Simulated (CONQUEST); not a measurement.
## CdO (Monteponite): single point with PBE

Crystal: CdO (Monteponite).

```
Cd O
1.0
     3.08452    0.00000    0.00000
     0.00000    3.08452    0.00000
     0.00000    0.00000    4.36217
Cd O
2 2
Direct
  0.00000 0.00000 0.00000
  0.50000 0.50000 0.50000
  0.00000 0.00000 0.50000
  0.50000 0.50000 0.00000
```

The cell isn't the ideal one: volume scaled by 0.8.

```
Program             : CONQUEST 1.3
Task                : single point
Functional          : PBE
Potentials or basis : PseudoDojo NC PBE, DZ, grid cutoff 120 Ha
k mesh              : 6 × 6 × 5
Occupations         : fermi-dirac, width 0.027 eV
Spin                : no spin polarisation
```

The pressure is 57.0 GPa and the band gap on the k mesh is none (metal or under the smearing width). The mulliken charges are Cd +1.41; O -1.41 e.

Run time: 28 s on 1 thread of Intel(R) Xeon(R) 6975P-C (Granite Rapids) (shared host), peak memory 0.41 GiB.

Caveat: the atomic basis is small; Mulliken charges move with the basis; the basis of atomic orbitals isn't converged, which shifts pressures, moduli and gaps; the run breaks the cell's symmetry a little.
